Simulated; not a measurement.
# How the vibrations of MgO change with volume

Computed with DFT PBEsol, scalar-relativistic, plane waves, PAW. Cutoff 420 eV, 10×10×10 k-points (Γ-centred), fixed occupations. No spin polarisation. Phonons by linear response, acoustic sum rule imposed.

Equilibrium structure at this level:
```cif
data_structure
_symmetry_space_group_name_H-M 'Fm-3m'
_symmetry_Int_Tables_number 225
_cell_length_a 4.2142
_cell_length_b 4.2142
_cell_length_c 4.2142
_cell_angle_alpha 90.000
_cell_angle_beta 90.000
_cell_angle_gamma 90.000
_cell_volume 74.84
loop_
_atom_site_label
_atom_site_type_symbol
_atom_site_symmetry_multiplicity
_atom_site_Wyckoff_symbol
_atom_site_fract_x
_atom_site_fract_y
_atom_site_fract_z
_atom_site_occupancy
Mg1 Mg 4 a 0.00000 0.00000 0.00000 1
O1 O 4 b 0.50000 0.00000 0.00000 1
```

Cells at 0.98 and 1.02 times the equilibrium volume were relaxed in shape and atoms as far as symmetry leaves them free; γ = −d ln ν / d ln V, modes matched by rank.

**Question.** Give the optical frequencies at Γ without the LO field (cm⁻¹) at the three volumes and the mode Grüneisen parameters.

**Answer.**
```csv
0.98 V,V,1.02 V,γ,degeneracy
406,388,369,2.40,3
```

**Question.** What pressures hold the two strained cells, and what bulk modulus follows?

**Answer.** 3.31 GPa at 0.98 V and -2.99 GPa at 1.02 V, so B = −dP/d ln V ≈ 158 GPa.

**Question.** How does the gap respond?

**Answer.** It is 4.82, 4.62 and 4.43 eV at 0.98, 1 and 1.02 V: dE_g/d ln V = -9.6 eV.

**Question.** And the dielectric constants (a third of the trace)?

**Answer.** ε∞: 3.22, 3.25, 3.27; ε0: 9.8, 10.4, 11.0, in order of rising volume.

Wall times, where recorded: PBEsol single point (2 runs, 2 atoms), 0.61 to 0.64 s each on one thread of Intel Xeon Platinum 8488C (Sapphire Rapids); PBEsol cell relaxation (2 atoms), 6.3 s on one thread of AMD EPYC (Zen 3); PBEsol phonon run (3 runs), 6.8 to 7.4 s each on one thread of Intel Xeon Platinum 8488C (Sapphire Rapids). Each time covers all that its run computed. The hosts were shared, and the program was a development build.
